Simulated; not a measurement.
# Ta2CN (P4/mmm): notebook, part 2 of 2

## 4. Relaxation of cell and atoms, PBE0

The input, input:

```
crystal:
  lattice:
    - [3.146767, 0.0, 0.0]
    - [0.0, 3.146767, 0.0]
    - [0.0, 0.0, 4.4577]
  atoms:
    - { symbol: Ta, position: [0.5, 0.5, 0.5] }
    - { symbol: Ta, position: [0.0, 0.0, 0.0] }
    - { symbol: "N", position: [0.5, 0.5, 0.0] }
    - { symbol: C, position: [0.0, 0.0, 0.5] }
hamiltonian:
  xc: pbe0
  pseudopotentials: { kind: paw }
kpoints:
  mp_grid: { grid: [6, 6, 4] }
scf:
  occupations: { method: fermi_dirac, width: 0.05 }
output:
  forces: true
  stress: true
  eigenvalues: true
relax:
  f_tol: 0.01
  max_steps: 40
  cell: { stress_tol: 0.05 }
```

Potentials or basis: built-in PAW.

Standard output:

```text
GPUs: using 1 of 1 available (devices: 1).
Engine: dft, x86_64-unknown-linux-gnu
Pseudopotentials: kind: paw
Pseudopotential: Ta, paw, valence charge 13, recommended cutoff 420 eV (normal), Ta.paw
Pseudopotential: N, paw, valence charge 5, recommended cutoff 420 eV (normal), N.paw
Pseudopotential: C, paw, valence charge 4, recommended cutoff 420 eV (normal), C.paw
Functional definition: PBE0
  parameter a = 0.25
  parameter kappa = 0.804
  parameter beta = 0.06672455060314922
  exchange = (1 - a)*pbe_x(kappa = kappa, mu = beta*pi^2/3) + a*exact_x
  correlation = pbe_c(beta = beta)
device memory: the entry about to start is reckoned to put 0.6 GiB on a device that reports 41.0 GiB free (of which the cap on the GPU budget leaves the run 18.0 GiB)
GPU FFT provider: cuFFT
GPU libraries: cuBLAS 13.8.2, cuFFT 12.4.0, cuSOLVER 12.3.4
Crystal: 4 atoms, lattice volume = 44.141 Å³
Basis set: ecut = 420 eV, 855 PW (Γ), exchange–correlation on 48×48×60 points (8 copies of the dense FFT grid, shifted against one another)
Bands: 22, of which v1, the nominal top of the filled ones, is band 18 counted from 1 (17 counted from 0)
Symmetry: 16 space group operations
Space group: P4/mmm (ITA 123), of the structure as read, at distance tolerance 3.5e-5 Å
k-points: 30 of 144
Non-local potential: Ta, projectors of the file, l = 0: 3, l = 1: 2, l = 2: 2, l = 3: 1
Non-local potential: N, projectors of the file, l = 0: 2, l = 1: 2, l = 2: 1
Non-local potential: C, projectors of the file, l = 0: 2, l = 1: 2, l = 2: 1
PAW form: soft (Blöchl's): semilocal exchange-correlation on the pseudo side does not see the compensation charge
PAW frozen core: Ta, regenerated for the run's functional, and the local potential with it (the file was generated under x = pbe(κ = 0.804, μ = 0.2195149727645171), c = pbe(β = 0.06672455060314922))
PAW frozen core: N, regenerated for the run's functional, and the local potential with it (the file was generated under x = pbe(κ = 0.804, μ = 0.2195149727645171), c = pbe(β = 0.06672455060314922))
PAW frozen core: C, regenerated for the run's functional, and the local potential with it (the file was generated under x = pbe(κ = 0.804, μ = 0.2195149727645171), c = pbe(β = 0.06672455060314922))
PAW one-centre angular grid: Ta, 590 points (default); XC on 64 Gauss nodes
PAW one-centre angular grid: N, 110 points (default); XC on 64 Gauss nodes
PAW one-centre angular grid: C, 110 points (default); XC on 64 Gauss nodes
Initial density: superposition of atomic densities (neutral atoms: chi_scale 0, normalization atom), corrected by the library's trained network
Initial wavefunctions: pseudopotential atomic-orbital guess
GPU buffer pool allocated for 17280 grid points (all kernels)
GPU transforms: local potential and band sums: pruned to the plane-wave sphere, on 24×24×30
[... 392 lines left out ...]
Stability not checked: this state was not tested for a lower state beside it, because the functional holds exact exchange (a hybrid, or Hartree-Fock), whose exchange loop this test does not read (fock_operator; see scf.lower_state_search)
Free energy (F): -20498.803026 eV
Frozen-core exchange: fock
Harris-Foulkes:  -20498.803026 eV  (|F-HF|=3.64e-12)
Internal energy: -20498.799011 eV  (E = F + TS)
E sigma→0 (E₀):  -20498.801019 eV
Entropy (-TS):   -0.004015 eV (-1.004 meV/atom)
Fermi energy:    21.328950 eV
--- Per-component energies (eV) ---
  E_band       = -181.400782
  E_kinetic    = 955.310853
  E_local      = -1116.624900  (includes V_loc(G=0)·N_el)
  E_nonlocal   = 103.646881
  E_hartree    = 377.431089
  E_xc         = -423.324721
  E_vxc        = -423.808999  (∫ρ·V_xc dr)
  E_exx        = -109.247178  (= α·E_x^exact, valence–valence)
  E_paw        = -17030.967266  (= ΣΔE_a)
  E_vpaw       = -236.292813  (= ΣTr[D̂ρ^β])
  E_aug_tail   = 0.000367  (compensation charges beyond the density's cutoff)
  E_ewald      = -3248.250442
  E_core_change = -6.773696  (= ΣΔE_core)
  E_smearing   = -0.004015  (= −TS)
  E_closure    = 0.000000  (closes the sum)
  Σ components = -20498.803026   (vs F -20498.803026, Δ=-7.28e-12)
--- Forces (eV/Å), atoms counted from 1 ---
  atom   1  Ta    -0.00000000     0.00000000     0.00000000
  atom   2  Ta     0.00000000     0.00000000     0.00000000
  atom   3  N     -0.00000000     0.00000000     0.00000000
  atom   4  C      0.00000000    -0.00000000     0.00000000
  max |Σ_I F_I| component: 7.75e-25 eV/Å
--- Stress (GPa, compression-positive) ---
       -0.000490       0.000000       0.000000
        0.000000      -0.000490       0.000000
        0.000000       0.000000      -0.000761
  P = ⅓ Tr σ = -0.0006 GPa (-0.006 kbar)
--- Band table (eV; the first three rows and the last of 30) ---
  k-point 0: bands = ["-52.3651", "-52.2101", "-17.9845", "-17.5012", "-17.5012", "-17.1518", "-17.1124", "-17.1124", "0.2668", "4.7208", "13.7569", "14.9365", "15.7345", "15.7345", "18.2628", "18.8066", "18.8170", "18.8170", "19.1722", "19.1722", "22.0933", "22.1692"]
  k-point 1: bands = ["-52.3587", "-52.2167", "-17.8764", "-17.4639", "-17.4639", "-17.2885", "-17.1527", "-17.1527", "0.6665", "5.0611", "12.6538", "15.2609", "15.3420", "15.4030", "15.4030", "17.7722", "17.7722", "17.9976", "21.6333", "21.6333", "22.3795", "24.0195"]
  k-point 2: bands = ["-52.3517", "-52.2242", "-17.6172", "-17.5786", "-17.4125", "-17.4125", "-17.2066", "-17.2066", "1.1249", "5.4259", "11.8953", "13.1614", "15.1386", "15.1386", "16.3643", "16.6137", "17.3997", "17.3997", "23.1095", "23.1997", "23.8901", "23.8901"]
  k-point 29: bands = ["-52.3086", "-52.1817", "-17.8215", "-17.8215", "-17.6196", "-17.6196", "-17.5136", "-17.4776", "1.7952", "6.8120", "12.3769", "13.0812", "13.0812", "14.1194", "14.4142", "14.4142", "21.7005", "21.7005", "23.1163", "23.1163", "25.8969", "26.2040"]
--- Relaxed structure (6 steps of the walk, 6 accepted, 2 SCFs on fresh bases) ---
  F+E_penalty+E_count = -20498.80302618 eV   max|allowed force component| = 1.460e-24 eV/Å   (the final SCF, on the basis selected at the relaxed cell)
  cell:  # Å, volume = 43.0051 Å³
    - [3.126429013461969, 1.3397232650660043e-36, 0.0]
    - [1.3397232650660043e-36, 3.126429013461969, 0.0]
    - [0.0, 0.0, 4.399701801911889]
  atoms:
    - { symbol: Ta, position: [0.5, 0.5, 0.5] }
    - { symbol: Ta, position: [2.6242323675463006e-37, -5.841485216726729e-37, 0.0] }
    - { symbol: N, position: [0.5, 0.5, 0.0] }
    - { symbol: C, position: [-4.80953618963112e-37, -2.498157147041407e-37, 0.5] }
```

Wall time 2.9 min (1 × NVIDIA H100 80GB HBM3 with 2 threads of AMD EPYC 7R13 (Zen 3), shared host); peak memory 2.2 GiB.

Results:

* Free energy: -20498.8030 eV
* Relaxed volume: 10.75 Å³/atom
* Relaxed cell: a = 3.126 Å, b = 3.126 Å, c = 4.400 Å, α = 90.00°, β = 90.00°, γ = 90.00°
* Space group after relaxing (to 0.05 Å): P4/mmm (No. 123)
* Energy gained by relaxing: 8.9 meV/atom
* Ionic steps: 8
* Pressure after relaxing: 0.0 GPa
* Band gap on the k mesh: none (metal or under the smearing width)

Step by step:
```
step  energy change (eV)  largest force (eV/Å)  volume (Å³)
   1              0.0000                0.0000        44.14
   2             -0.0247                0.0000        42.30
   3             -0.0374                0.0000        43.04
   4             -0.0375                0.0000        43.01
   5             -0.0375                0.0000        43.01
   6             -0.0354                0.0000        43.01
   7             -0.0354                0.0000        43.01
   8             -0.0354                0.0000        43.01
```

Final structure:
```cif
data_structure
_symmetry_space_group_name_H-M 'P 1'
_symmetry_Int_Tables_number 1
_cell_length_a 3.1264
_cell_length_b 3.1264
_cell_length_c 4.3997
_cell_angle_alpha 90.000
_cell_angle_beta 90.000
_cell_angle_gamma 90.000
_cell_volume 43.01
loop_
_atom_site_label
_atom_site_type_symbol
_atom_site_fract_x
_atom_site_fract_y
_atom_site_fract_z
_atom_site_occupancy
Ta1 Ta 0.50000 0.50000 0.50000 1
Ta2 Ta 0.00000 0.00000 0.00000 1
N1 N 0.50000 0.50000 0.00000 1
C1 C 0.00000 0.00000 0.50000 1
```

Levels at points of the mesh, in eV from the Fermi level:
```csv
k point,band 15,band 16,band 17,band 18,band 19,band 20,band 21,band 22
"(0.00, 0.00, 0.00)",-3.07,-2.52,-2.51,-2.51,-2.16,-2.16,0.76,0.84
"(0.00, 0.00, -0.50)",-4.96,-4.72,-3.93,-3.93,1.78,1.87,2.56,2.56
"(0.00, -0.50, 0.00)",-6.83,-6.68,0.95,1.10,1.13,2.56,3.30,3.34
"(0.00, -0.50, -0.50)",-7.91,-7.42,2.66,2.92,2.97,3.15,3.61,4.04
"(-0.50, -0.50, 0.00)",-5.94,-4.22,-4.22,-3.15,3.04,3.11,4.55,4.78
"(-0.50, -0.50, -0.50)",-6.91,-6.91,0.37,0.37,1.79,1.79,4.57,4.88
```

Caveat: the plane-wave basis is chosen anew once the cell has moved, so the energies of steps on either side of that aren't comparable; the pressure holds a Pulay correction of +0.3 GPa for the finite cutoff; the PAW data sets come from PBE, with cores solved anew for the run's functional, which leaves a small shift of forces and pressure. Spin-orbit coupling is left out, which matters for the levels of Ta.

## 5. Overview

```tsv
task	level	cell	gap on the mesh (eV)	pressure (GPa)	relaxed volume (Å³/atom)
relaxation of cell and atoms	HSE06	relaxed	none	0.0	10.75
single point	PBE0	as given	none	-8.9	-
relaxation of cell and atoms	PBE0	relaxed	none	0.0	10.75
```

Alike in all rows: potentials or basis built-in PAW; no spin polarisation; k mesh 6 × 6 × 4; cutoff (eV) 420; smearing fermi-dirac 0.05 eV.

Caveats: the PAW data sets come from PBE, with cores solved anew for the run's functional, which leaves a small shift of forces and pressure; the plane-wave basis is chosen anew once the cell has moved, so the energies of steps on either side of that aren't comparable (some runs); the thresholds are loose for stress (some runs).

Absolute energies hang on the potentials; compare differences alone.
